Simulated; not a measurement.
**Ba2Mn2Sb2O: relaxation**

Launch command:

```bash
dft run input.yaml --threads 2 --pin off --max-ram 4096MiB --backend cpu --events-out ev --progress --plain --runs-dir out
```

input.yaml:

```yaml
crystal:
  lattice:
    - [4.74289809, 0.0, 0.0]
    - [-2.37144905, 4.10747058, 0.0]
    - [0.0, 0.0, 20.17997404]
  atoms:
    - { symbol: O, position: [0.3333, 0.6667, 0.75], spin: 0.0 }
    - { symbol: O, position: [0.6666, 0.3333, 0.25], spin: 0.0 }
    - { symbol: Sb, position: [0.3333, 0.6667, 0.3873], spin: 0.0 }
    - { symbol: Sb, position: [0.6666, 0.3333, 0.8873], spin: 0.0 }
    - { symbol: Sb, position: [0.3333, 0.6667, 0.1127], spin: 0.0 }
    - { symbol: Sb, position: [0.6667, 0.3334, 0.6127], spin: 0.0 }
    - { symbol: Ba, position: [0.0, 0.0, 0.25], spin: 0.0 }
    - { symbol: Ba, position: [0.0, 0.0, 0.75], spin: 0.0 }
    - { symbol: Ba, position: [0.0, 0.0, 0.0], spin: 0.0 }
    - { symbol: Ba, position: [0.0, 0.0, 0.5], spin: 0.0 }
    - { symbol: Mn, position: [0.3333, 0.6667, 0.6495], spin: 4.5 }
    - { symbol: Mn, position: [0.6666, 0.3333, 0.1495], spin: 4.5 }
    - { symbol: Mn, position: [0.3333, 0.6667, 0.8505], spin: -4.5 }
    - { symbol: Mn, position: [0.6667, 0.3334, 0.3505], spin: -4.5 }
kpoints:
  mp_grid: { grid: [6, 6, 2], shift: [0, 0, 0] }
magnetization:
  spin_polarized: true
scf:
  occupations: { method: fermi_dirac, width: 0.0426 }
  lower_state_search: "off"
hamiltonian:
  pseudopotentials: { kind: paw }
  xc: pbe
  hubbard:
    projectors: all-electron-ortho-atomic
    sites: [{ species: Mn, l: d, u_eff: 1.37 }]
basis:
  ecutwfc: 420
  fft_grid_basis: typed
relax:
  max_steps: 80
  cell: { p_target: 0.0 }
  f_tol: 0.03
output:
  forces: true
  stress: true
  eigenvalues: true
  bader: false
  populations: true
  elf: true
  write_potential: true
  volumetric_format: npy
  dos:
    e_range: [-12, 8]
    de: 0.05
    projected: { site_lists: { Ba: [Ba], Mn: [Mn], O: [O], Sb: [Sb] } }
checkpoint:
  read: saved_state
```

Origin of the cell: a database entry, scaled a little.

The saved state is a converged single point of the same cell, with its larger moments on Mn11 up, Mn12 up, Mn13 down, Mn14 down.

Steps («new basis» is an SCF on plane waves selected anew at the same cell):

```csv
step,ΔF (meV/atom),max force component (eV/Å),P (GPa),volume (Å³),SCF iterations,step was
1,0.0,0.215,-0.25,393.13,9,accepted
2,-0.9,0.181,-0.19,392.52,7,accepted
3,-1.6,0.031,0.11,391.01,9,accepted
4,-1.6,0.006,-0.03,392.02,7,accepted
5,-1.6,0.006,-0.03,392.02,7,new basis
```

Step 1, with forces in eV/Å:

```xyz
14
Lattice="4.743 0.000 0.000 -2.371 4.107 0.000 0.000 0.000 20.180" Properties=species:S:1:pos:R:3:forces:R:3 pbc="T T T" step=1
O     0.000    2.738   15.135    0.000    0.000    0.000
O     2.371    1.369    5.045    0.001    0.001    0.000
Sb    0.000    2.738    7.816    0.001    0.000   -0.015
Sb    2.371    1.369   17.906    0.000    0.001   -0.015
Sb    0.000    2.738    2.274    0.000   -0.001    0.015
Sb    2.371    1.369   12.364   -0.001   -0.001    0.015
Ba    0.000    0.000    5.045   -0.001    0.000    0.000
Ba    0.000    0.000   15.135   -0.001    0.001    0.000
Ba    0.000    0.000    0.000    0.000    0.000    0.000
Ba    0.000    0.000   10.090    0.000    0.000    0.000
Mn    0.000    2.738   13.107    0.001    0.000    0.215
Mn    2.371    1.369    3.017    0.000    0.001    0.215
Mn    0.000    2.738   17.163    0.000   -0.001   -0.215
Mn    2.371    1.369    7.073   -0.001   -0.001   -0.215
```

Step 2, with forces in eV/Å:

```xyz
14
Lattice="4.755 0.000 0.000 -2.378 4.118 0.000 0.000 0.000 20.043" Properties=species:S:1:pos:R:3:forces:R:3 pbc="T T T" step=2
O     0.000    2.746   15.032    0.000    0.000    0.000
O     2.377    1.373    5.011    0.000    0.000    0.000
Sb    0.000    2.745    7.750    0.000    0.000    0.029
Sb    2.378    1.373   17.771    0.000    0.000    0.029
Sb    0.000    2.746    2.272    0.000    0.000   -0.029
Sb    2.377    1.373   12.293    0.000    0.000   -0.029
Ba    0.000    0.000    5.011    0.001    0.000    0.000
Ba   -0.001    0.000   15.032    0.001   -0.001    0.000
Ba    0.000    0.000    0.000    0.000    0.000    0.000
Ba    0.000    0.000   10.021    0.000    0.000    0.000
Mn    0.000    2.745   13.017    0.000    0.000    0.181
Mn    2.378    1.373    2.996    0.000    0.000    0.181
Mn    0.000    2.746   17.047    0.000    0.000   -0.181
Mn    2.378    1.373    7.026    0.000    0.000   -0.181
```

Step 3, with forces in eV/Å:

```xyz
14
Lattice="4.760 0.000 0.000 -2.380 4.122 0.000 0.000 0.000 19.930" Properties=species:S:1:pos:R:3:forces:R:3 pbc="T T T" step=3
O     0.000    2.748   14.947    0.001    0.000    0.000
O     2.380    1.374    4.982    0.001    0.000    0.000
Sb    0.000    2.748    7.708    0.000    0.000   -0.009
Sb    2.379    1.374   17.673    0.000    0.000   -0.009
Sb    0.000    2.748    2.257    0.000    0.000    0.009
Sb    2.379    1.374   12.222    0.000    0.000    0.009
Ba    0.001    0.000    4.983   -0.003    0.001   -0.001
Ba    0.001   -0.001   14.947   -0.004    0.003    0.001
Ba    0.000    0.000    0.000    0.000    0.000    0.000
Ba    0.000    0.000    9.965    0.000    0.000    0.000
Mn    0.000    2.748   12.960    0.001   -0.001   -0.031
Mn    2.380    1.374    2.995    0.001    0.000   -0.031
Mn    0.000    2.748   16.934    0.002   -0.001    0.031
Mn    2.380    1.374    6.970    0.001    0.000    0.031
```

Step 5, with forces in eV/Å:

```xyz
14
Lattice="4.763 0.000 0.000 -2.382 4.125 0.000 0.000 0.000 19.950" Properties=species:S:1:pos:R:3:forces:R:3 pbc="T T T" step=5
O     0.000    2.750   14.963   -0.001    0.001    0.003
O     2.382    1.375    4.988   -0.001    0.000   -0.003
Sb    0.000    2.750    7.715    0.000    0.000   -0.006
Sb    2.382    1.375   17.690   -0.001    0.000   -0.004
Sb    0.000    2.750    2.260    0.000    0.000    0.004
Sb    2.382    1.375   12.235   -0.001    0.000    0.006
Ba   -0.001    0.000    4.987    0.004   -0.001    0.006
Ba   -0.001    0.001   14.964    0.005   -0.003   -0.005
Ba    0.000    0.000    0.000    0.000    0.000    0.000
Ba    0.000    0.000    9.975    0.000    0.000    0.000
Mn    0.000    2.750   12.972   -0.002    0.001    0.003
Mn    2.382    1.375    2.996   -0.001    0.000    0.003
Mn    0.000    2.750   16.954   -0.002    0.001   -0.003
Mn    2.382    1.375    6.979   -0.001    0.000   -0.003
```

```
Free energy lowered by                                  : 1.6 meV/atom
Volume change                                           : -0.28 %
Final pressure                                          : -0.03 GPa
Relaxation steps listed                                 : 5
Gap on the mesh                                         : 0.42 eV
Site moments at the end (small spheres, which read low) : Mn11 +3.7, Mn12 +3.7, Mn13 -3.7, Mn14 -3.7 μB
Total moment                                            : 0.00 μB
```

Caveats: no spin-orbit coupling, though heavy elements are present; the magnetic state was chosen at the start cell and may not be the lowest after relaxing.

It ran for 1300 s of wall time on 2 CPU thread(s) of a shared host, from a saved density.
